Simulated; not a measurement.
# Ag (P6_3/mmc): equation of state

How stiff is Ag in PBEsol, and what volume does it want? The cell is scaled to several volumes.

All numbers are computed with an electronic-structure code; they aren't measurements. Logs are shortened: lines on timing, memory, paths and dates and some standing lists are left out, and cuts for length are marked.

**1. The structure**

It takes space group P6_3/mmc (No. 194, hexagonal). Conventional cell: a = 2.886 Å, b = 2.886 Å, c = 10.000 Å, α = 90.00°, β = 90.00°, γ = 120.00°. Ag (site symmetry -3m) is surrounded by 12 Ag at 2.89 to 3.00 Å. Ag (site symmetry -6m2) is surrounded by 12 Ag at 2.89 to 3.00 Å.

This isn't the form of Ag at room conditions, which is fcc.

**2. Single point, PBEsol, 16.95 Å³/atom (volume scaled by 0.94)**

Contents of input.yaml:

```yaml
crystal:
  lattice:
    - [2.827281427, 0.0, 0.0]
    - [-1.4136407135, 2.4484975394, 0.0]
    - [0.0, 0.0, 9.7958610872]
  atoms:
    - { symbol: Ag, position: [0.0, 0.0, 0.5] }
    - { symbol: Ag, position: [0.0, 0.0, 0.0] }
    - { symbol: Ag, position: [0.6666666667, 0.3333333333, 0.75] }
    - { symbol: Ag, position: [0.3333333333, 0.6666666667, 0.25] }
hamiltonian:
  xc: pbesol
  pseudopotentials: { kind: paw }
kpoints:
  mp_grid: { grid: [11, 11, 3] }
scf:
  occupations: { method: fermi_dirac, width: 0.05 }
output:
  forces: true
  stress: true
  eigenvalues: true
```

Potentials or basis: built-in PAW.

The run is started by

```console
dft run input.yaml --threads 2 --pin off --max-ram 5632MiB --backend cpu --events-out ev --progress --plain --runs-dir out
```

Standard output:

```text
Warning: RAYON_NUM_THREADS=2 ignored (pool sized by the plan → 2); use --threads N
Engine: dft, aarch64-unknown-linux-gnu
Pseudopotentials: kind: paw
Pseudopotential: Ag, paw, valence charge 19, recommended cutoff 420 eV (normal), Ag.paw
Functional definition: PBEsol
  exchange = pbesol_x
  correlation = pbesol_c
Crystal: 4 atoms, lattice volume = 67.813 Å³
Basis set: ecut = 420 eV, 1329 PW (Γ), exchange–correlation on 40×40×144 points (8 copies of the dense FFT grid, shifted against one another)
Bands: 46, of which v1, the nominal top of the filled ones, is band 38 counted from 1 (37 counted from 0)
Symmetry: 24 space group operations
Space group: P63/mmc (ITA 194), of the structure as read, at distance tolerance 4.1e-5 Å
k-points: 32 of 363
Non-local potential: Ag, projectors of the file, l = 0: 3, l = 1: 2, l = 2: 2, l = 3: 1
PAW form: soft (Blöchl's): semilocal exchange-correlation on the pseudo side does not see the compensation charge
PAW frozen core: Ag, regenerated for the run's functional, and the local potential with it (the file was generated under x = pbe(κ = 0.804, μ = 0.2195149727645171), c = pbe(β = 0.06672455060314922))
PAW one-centre angular grid: Ag, 590 points (default); XC on 64 Gauss nodes
Initial density: superposition of atomic densities (neutral atoms: chi_scale 0, normalization atom), corrected by the library's trained network
Initial wavefunctions: pseudopotential atomic-orbital guess
Functional: x = pbesol(κ = 0.804, μ = 0.12345679012345678), c = pbesol(β = 0.046)
SCF iter   1: F=—  HF=-30088.958823 eV  |F-HF|=—  |Δ(HF+E_count)|=         —  Δρ=1.02e-2  dr2=6.50e-2  ethr=1.77e-3  ⟨swp⟩=5.7  Hψ=4816  notcnv=0  defer=28
preconditioner: auto → Kerker (q_TF=auto, 2.781 Å⁻¹)  [metal: Δε(μ)=0.087 eV  Ē_g=11.249 eV  σ=0.050 eV  W_gap=0.40  n_scr=26 (ndim 8)  ℏωp=29.9 eV  f_vac=0.000  D(μ)=1.96/eV (n_scr^D=6)]
SCF iter   2: F=—  HF=-30088.942098 eV  |F-HF|=—  |Δ(HF+E_count)|=   1.67e-2  Δρ=2.72e-3  dr2=4.71e-3  ethr=8.55e-5  ⟨swp⟩=2.4  Hψ=2600  notcnv=0  defer=68
SCF iter   3: F=—  HF=-30088.940798 eV  |F-HF|=—  |Δ(HF+E_count)|=   1.30e-3  Δρ=1.07e-3  dr2=4.25e-4  ethr=6.19e-6  ⟨swp⟩=2.0  Hψ=1833  notcnv=0  defer=68
SCF iter   4: F=—  HF=-30088.940735 eV  |F-HF|=—  |Δ(HF+E_count)|=   6.32e-5  Δρ=1.55e-4  dr2=8.32e-6  ethr=5.59e-7  ⟨swp⟩=2.8  Hψ=2820  notcnv=0  defer=68
SCF iter   5: F=—  HF=-30088.940739 eV  |F-HF|=—  |Δ(HF+E_count)|=   3.61e-6  Δρ=3.37e-5  dr2=8.01e-7  ethr=1.09e-8  ⟨swp⟩=2.9  Hψ=2843  notcnv=0  defer=68
SCF iter   6: F=-30088.940738 eV  HF=-30088.940739 eV  |F-HF|=2.60e-8  |Δ(HF+E_count)|=   4.59e-8  Δρ=9.02e-6  dr2=4.70e-8  ethr=1.32e-10  ⟨swp⟩=8.6  Hψ=6061  notcnv=0
SCF 1 converged in 6 iterations: F = -30088.940738 eV  dr2 = 4.70e-8
SCF converged after 6 iterations
Free energy (F): -30088.940738 eV
Harris-Foulkes:  -30088.940739 eV  (|F-HF|=2.60e-8)
Internal energy: -30088.926176 eV  (E = F + TS)
E sigma→0 (E₀):  -30088.933457 eV
Entropy (-TS):   -0.014563 eV (-3.641 meV/atom)
Fermi energy:    17.348867 eV
--- Per-component energies (eV) ---
  E_band       = -938.409967
  E_kinetic    = 2109.068529
  E_local      = -8751.767638  (includes V_loc(G=0)·N_el)
  E_nonlocal   = 329.947728
  E_hartree    = 3978.117611
  E_xc         = -734.820199
  E_vxc        = -937.592971  (∫ρ·V_xc dr)
  E_paw        = -15337.908315  (= ΣΔE_a)
  E_vpaw       = -1644.300592  (= ΣTr[D̂ρ^β])
  E_aug_tail   = 0.001179  (compensation charges beyond the density's cutoff)
  E_ewald      = -11682.856027
  E_core_change = 1.290956  (= ΣΔE_core)
  E_smearing   = -0.014563  (= −TS)
  E_closure    = 0.000000  (closes the sum)
  Σ components = -30088.940738   (vs F -30088.940738, Δ=0.00e0)
--- Forces (eV/Å), atoms counted from 1 ---
  atom   1  Ag     0.00000000     0.00000000     0.00000000
  atom   2  Ag    -0.00000000     0.00000000    -0.00000000
  atom   3  Ag    -0.00000000     0.00000000     0.00000000
  atom   4  Ag     0.00000000    -0.00000000     0.00000000
  max |Σ_I F_I| component: 2.31e-18 eV/Å
--- Stress (GPa, compression-positive) ---
        0.159345       0.000000       0.000000
       -0.000000       0.159345       0.000000
        0.000000       0.000000      -4.832385
  P = ⅓ Tr σ = -1.5046 GPa (-15.046 kbar)
--- Band table (eV; the first three rows and the last of 32) ---
  k-point 0: bands = ["-74.5709", "-74.5647", "-74.5640", "-74.5578", "-38.1165", "-38.0481", "-38.0470", "-37.9986", "-37.9986", "-37.9900", "-37.9900", "-37.9896", "-37.9896", "-37.9810", "-37.9810", "-37.9781", "9.4097", "10.6638", "10.6641", "10.8005", "12.2711", "12.5359", "12.5359", "12.5722", "12.5722", "12.6144", "12.6204", "12.6863", "12.6863", "12.7348", "12.7348", "13.5116", "13.5116", "13.8233", "13.8233", "13.9533", "13.9533", "14.3045", "14.3045", "16.4058", "20.1366", "27.1841", "27.1952", "32.9156", "33.0915", "34.0535"]
  k-point 1: bands = ["-74.5700", "-74.5676", "-74.5611", "-74.5587", "-38.1073", "-38.0821", "-38.0129", "-37.9974", "-37.9974", "-37.9942", "-37.9942", "-37.9874", "-37.9854", "-37.9854", "-37.9822", "-37.9822", "9.6031", "10.1201", "10.8240", "10.8452", "12.2485", "12.2564", "12.5597", "12.5597", "12.5867", "12.5867", "12.6685", "12.6685", "12.7019", "12.7019", "13.5694", "13.5694", "13.7027", "13.7027", "13.7282", "14.0898", "14.0898", "14.2432", "14.2432", "15.3262", "21.5620", "24.2162", "30.1312", "32.4009", "33.2014", "33.4164"]
  k-point 2: bands = ["-74.5694", "-74.5635", "-74.5627", "-74.5568", "-38.1125", "-38.0487", "-38.0477", "-38.0112", "-38.0023", "-38.0008", "-38.0003", "-37.9939", "-37.9932", "-37.9928", "-37.9837", "-37.9790", "9.6521", "10.8779", "10.8805", "10.9599", "12.3098", "12.3457", "12.4460", "12.4658", "12.4934", "12.6536", "12.6621", "12.6865", "12.7948", "12.8158", "12.8569", "13.3918", "13.4323", "13.7688", "13.8280", "13.9346", "14.0733", "14.1097", "14.3163", "17.1544", "20.1823", "27.3775", "27.3855", "32.6526", "32.9737", "33.4167"]
  k-point 31: bands = ["-74.5475", "-74.5473", "-74.5463", "-74.5461", "-38.1298", "-38.1274", "-38.1181", "-38.1172", "-38.0965", "-38.0949", "-38.0855", "-38.0788", "-38.0256", "-38.0203", "-38.0137", "-38.0124", "11.5311", "11.5750", "11.8260", "11.8327", "11.9015", "11.9915", "12.1948", "12.2484", "12.5307", "12.5740", "12.6773", "12.8377", "13.1303", "13.2514", "13.5536", "13.6442", "14.0802", "14.1979", "14.2888", "14.3147", "20.1334", "20.2723", "20.8228", "20.8236", "22.6092", "22.9311", "23.3752", "23.6296", "24.9491", "25.0805"]
```

Wall time 2.7 s (2 threads of Arm Neoverse V1, shared host); peak memory 0.36 GiB.

What came out:

* Free energy: -30088.9407 eV
* Pressure: -1.5 GPa
* Band gap on the k mesh: none (metal or under the smearing width)

Caveat: the PAW data sets come from PBE, with cores solved anew for the run's functional, which leaves a small shift of forces and pressure.

**3. Single point, PBEsol, 17.31 Å³/atom (volume scaled by 0.96)**

input.yaml: that of step 2 with these lines changed.

```diff
@@ -2,5 +2,5 @@
   lattice:
-    - [2.827281427, 0.0, 0.0]
-    - [-1.4136407135, 2.4484975394, 0.0]
-    - [0.0, 0.0, 9.7958610872]
+    - [2.8471925156, 0.0, 0.0]
+    - [-1.4235962578, 2.4657410479, 0.0]
+    - [0.0, 0.0, 9.8648482973]
   atoms:
```

Potentials or basis: built-in PAW.

The run is started by

```console
dft run input.yaml --threads 2 --pin off --max-ram 5632MiB --backend cpu --events-out ev --progress --plain --runs-dir out
```

It took 2.7 s on 2 threads of Arm Neoverse V1, shared host; peak memory 0.36 GiB.

Results (log left out):

```
Free energy            : -30088.9172 eV
Pressure               : -3.7 GPa
Band gap on the k mesh : none (metal or under the smearing width)
```

Caveat: the PAW data sets come from PBE, with cores solved anew for the run's functional, which leaves a small shift of forces and pressure.

**4. Single point, PBEsol, 17.67 Å³/atom (volume scaled by 0.98)**

input.yaml: that of step 3 with these lines changed.

```diff
@@ -2,5 +2,5 @@
   lattice:
-    - [2.8471925156, 0.0, 0.0]
-    - [-1.4235962578, 2.4657410479, 0.0]
-    - [0.0, 0.0, 9.8648482973]
+    - [2.8668289465, 0.0, 0.0]
+    - [-1.4334144733, 2.482746696, 0.0]
+    - [0.0, 0.0, 9.9328838838]
   atoms:
```

The run is started by

```console
dft run input.yaml --threads 2 --pin off --max-ram 5632MiB --backend cpu --events-out ev --progress --plain --runs-dir out
```

Wall time 2.8 s (2 threads of Arm Neoverse V1, shared host); peak memory 0.36 GiB.

It converged, with:

```yaml
Free_energy: -30088.8756 eV
Pressure: -5.5 GPa
Band_gap_on_the_k_mesh: none (metal or under the smearing width)
```

Caveat: the PAW data sets come from PBE, with cores solved anew for the run's functional, which leaves a small shift of forces and pressure.

**5. Single point, PBEsol, 18.04 Å³/atom**

input.yaml: that of step 4 with these lines changed.

```diff
@@ -2,5 +2,5 @@
   lattice:
-    - [2.8668289465, 0.0, 0.0]
-    - [-1.4334144733, 2.482746696, 0.0]
-    - [0.0, 0.0, 9.9328838838]
+    - [2.8862, 0.0, 0.0]
+    - [-1.4431, 2.4995225204, 0.0]
+    - [0.0, 0.0, 10.0]
   atoms:
```

Potentials or basis: built-in PAW.

The run is started by

```console
dft run input.yaml --threads 2 --pin off --max-ram 5632MiB --backend cpu --events-out ev --progress --plain --runs-dir out
```

Standard output:

```text
Warning: RAYON_NUM_THREADS=2 ignored (pool sized by the plan → 2); use --threads N
Engine: dft, aarch64-unknown-linux-gnu
Pseudopotentials: kind: paw
Pseudopotential: Ag, paw, valence charge 19, recommended cutoff 420 eV (normal), Ag.paw
Functional definition: PBEsol
  exchange = pbesol_x
  correlation = pbesol_c
Crystal: 4 atoms, lattice volume = 72.141 Å³
Basis set: ecut = 420 eV, 1401 PW (Γ), exchange–correlation on 40×40×144 points (8 copies of the dense FFT grid, shifted against one another)
Bands: 46, of which v1, the nominal top of the filled ones, is band 38 counted from 1 (37 counted from 0)
Symmetry: 24 space group operations
[... 38 lines left out ...]
  E_smearing   = -0.014807  (= −TS)
  E_closure    = -0.000000  (closes the sum)
  Σ components = -30088.818298   (vs F -30088.818298, Δ=0.00e0)
--- Forces (eV/Å), atoms counted from 1 ---
  atom   1  Ag    -0.00000000     0.00000000     0.00000000
  atom   2  Ag     0.00000000    -0.00000000    -0.00000000
  atom   3  Ag    -0.00000000     0.00000000     0.00000000
  atom   4  Ag     0.00000000    -0.00000000     0.00000000
  max |Σ_I F_I| component: 4.21e-30 eV/Å
--- Stress (GPa, compression-positive) ---
       -6.029350       0.000000       0.000000
       -0.000000      -6.029350       0.000000
        0.000000       0.000000      -9.357139
  P = ⅓ Tr σ = -7.1386 GPa (-71.386 kbar)
--- Band table (eV; the first three rows and the last of 32) ---
  k-point 0: bands = ["-75.7834", "-75.7790", "-75.7782", "-75.7739", "-39.3157", "-39.2621", "-39.2621", "-39.2279", "-39.2279", "-39.2216", "-39.2216", "-39.2204", "-39.2204", "-39.2141", "-39.2141", "-39.2082", "8.4883", "9.6794", "9.6807", "9.8117", "11.1456", "11.3838", "11.3838", "11.4148", "11.4148", "11.4957", "11.5004", "11.5187", "11.5187", "11.5603", "11.5603", "12.2587", "12.2587", "12.5402", "12.5402", "12.6538", "12.6538", "12.9692", "12.9692", "15.2321", "18.4660", "25.3920", "25.3993", "31.3858", "31.5550", "32.4841"]
  k-point 1: bands = ["-75.7828", "-75.7810", "-75.7762", "-75.7745", "-39.3085", "-39.2890", "-39.2352", "-39.2270", "-39.2270", "-39.2245", "-39.2245", "-39.2175", "-39.2175", "-39.2154", "-39.2150", "-39.2150", "8.6720", "9.1637", "9.8327", "9.8509", "11.1269", "11.1418", "11.4051", "11.4051", "11.4282", "11.4282", "11.5022", "11.5022", "11.5311", "11.5311", "12.3105", "12.3105", "12.4304", "12.4304", "12.5757", "12.7774", "12.7774", "12.9145", "12.9145", "14.1357", "19.9003", "22.4931", "28.3182", "30.7156", "31.6610", "31.8746"]
  k-point 2: bands = ["-75.7823", "-75.7781", "-75.7773", "-75.7731", "-39.3126", "-39.2628", "-39.2628", "-39.2379", "-39.2309", "-39.2298", "-39.2288", "-39.2242", "-39.2242", "-39.2230", "-39.2162", "-39.2089", "8.7190", "9.8823", "9.8831", "9.9585", "11.1812", "11.2318", "11.3241", "11.3257", "11.3529", "11.4909", "11.4980", "11.5183", "11.6254", "11.6357", "11.6706", "12.1555", "12.1888", "12.5137", "12.5438", "12.6372", "12.7795", "12.8078", "12.9795", "15.8900", "18.5173", "25.5789", "25.5841", "30.9312", "31.3912", "31.7098"]
  k-point 31: bands = ["-75.7662", "-75.7661", "-75.7652", "-75.7651", "-39.3305", "-39.3290", "-39.3213", "-39.3208", "-39.3047", "-39.3037", "-39.2958", "-39.2909", "-39.2457", "-39.2414", "-39.2363", "-39.2357", "10.4929", "10.5304", "10.7578", "10.7615", "10.8267", "10.9071", "11.0945", "11.1425", "11.3933", "11.4326", "11.5301", "11.6721", "11.9263", "12.0349", "12.3025", "12.3827", "12.7706", "12.8752", "12.9564", "12.9792", "18.6388", "18.7454", "19.2575", "19.2729", "20.9906", "21.3051", "21.7125", "21.9144", "23.2196", "23.3135"]
```

It took 2.9 s on 2 threads of Arm Neoverse V1, shared host; peak memory 0.37 GiB.

What came out:

```
Free energy            : -30088.8183 eV
Pressure               : -7.1 GPa
Band gap on the k mesh : none (metal or under the smearing width)
```

Caveat: the PAW data sets come from PBE, with cores solved anew for the run's functional, which leaves a small shift of forces and pressure.

**6. Single point, PBEsol, 18.40 Å³/atom (volume scaled by 1.02)**

input.yaml: that of step 5 with these lines changed.

```diff
@@ -2,5 +2,5 @@
   lattice:
-    - [2.8862, 0.0, 0.0]
-    - [-1.4431, 2.4995225204, 0.0]
-    - [0.0, 0.0, 10.0]
+    - [2.9053144643, 0.0, 0.0]
+    - [-1.4526572322, 2.5160761321, 0.0]
+    - [0.0, 0.0, 10.0662270956]
   atoms:
```

Potentials or basis: built-in PAW.

The run is started by

```console
dft run input.yaml --threads 2 --pin off --max-ram 5632MiB --backend cpu --events-out ev --progress --plain --runs-dir out
```

It took 3 s on 2 threads of Arm Neoverse V1, shared host; peak memory 0.37 GiB.

Results (log left out):

| Property | Result |
| --- | --- |
| Free energy | -30088.7477 eV |
| Pressure | -8.5 GPa |
| Band gap on the k mesh | none (metal or under the smearing width) |

Caveat: the PAW data sets come from PBE, with cores solved anew for the run's functional, which leaves a small shift of forces and pressure.

**7. Single point, PBEsol, 18.76 Å³/atom (volume scaled by 1.04)**

input.yaml: that of step 6 with these lines changed.

```diff
@@ -2,5 +2,5 @@
   lattice:
-    - [2.9053144643, 0.0, 0.0]
-    - [-1.4526572322, 2.5160761321, 0.0]
-    - [0.0, 0.0, 10.0662270956]
+    - [2.9241806713, 0.0, 0.0]
+    - [-1.4620903357, 2.5324147466, 0.0]
+    - [0.0, 0.0, 10.1315940382]
   atoms:
```

The run is started by

```console
dft run input.yaml --threads 2 --pin off --max-ram 5632MiB --backend cpu --events-out ev --progress --plain --runs-dir out
```

It took 3 s on 2 threads of Arm Neoverse V1, shared host; peak memory 0.37 GiB.

It converged, with:

```yaml
Free_energy: -30088.6656 eV
Pressure: -9.7 GPa
Band_gap_on_the_k_mesh: none (metal or under the smearing width)
```

Caveat: the PAW data sets come from PBE, with cores solved anew for the run's functional, which leaves a small shift of forces and pressure.

**8. Single point, PBEsol, 19.12 Å³/atom (volume scaled by 1.06)**

input.yaml: that of step 7 with these lines changed.

```diff
@@ -2,5 +2,5 @@
   lattice:
-    - [2.9241806713, 0.0, 0.0]
-    - [-1.4620903357, 2.5324147466, 0.0]
-    - [0.0, 0.0, 10.1315940382]
+    - [2.9428065281, 0.0, 0.0]
+    - [-1.471403264, 2.5485452117, 0.0]
+    - [0.0, 0.0, 10.1961282242]
   atoms:
```

The run is started by

```console
dft run input.yaml --threads 2 --pin off --max-ram 5632MiB --backend cpu --events-out ev --progress --plain --runs-dir out
```

Run time: 3 s. Hardware: 2 threads of Arm Neoverse V1, shared host; peak memory 0.37 GiB.

Results (log left out):

```yaml
Free_energy: -30088.5739 eV
Pressure: -10.7 GPa
Band_gap_on_the_k_mesh: none (metal or under the smearing width)
```

Caveat: the PAW data sets come from PBE, with cores solved anew for the run's functional, which leaves a small shift of forces and pressure.

**9. Equation of state, PBEsol**

Potentials or basis: built-in PAW.

This step only gathers the single runs of the series.

Results:

```yaml
Equilibrium_volume: "16.73 Å³/atom (rough: see the caveat)"
Bulk_modulus_at_fixed_shape_and_positions: 119 GPa (rough)
```

Energy against volume, from the lowest point:
```
volume (Å³/atom)  energy (meV/atom)
          16.953               0.00
          17.314               5.88
          17.675              16.29
          18.035              30.61
          18.396              48.26
          18.757              68.77
          19.117              91.72
```

Caveat: the minimum lies near or beyond the end of the volumes run; the cell was scaled at fixed shape and fractional positions, which overstates the stiffness of a crystal with free parameters, most of all of layers and chains.
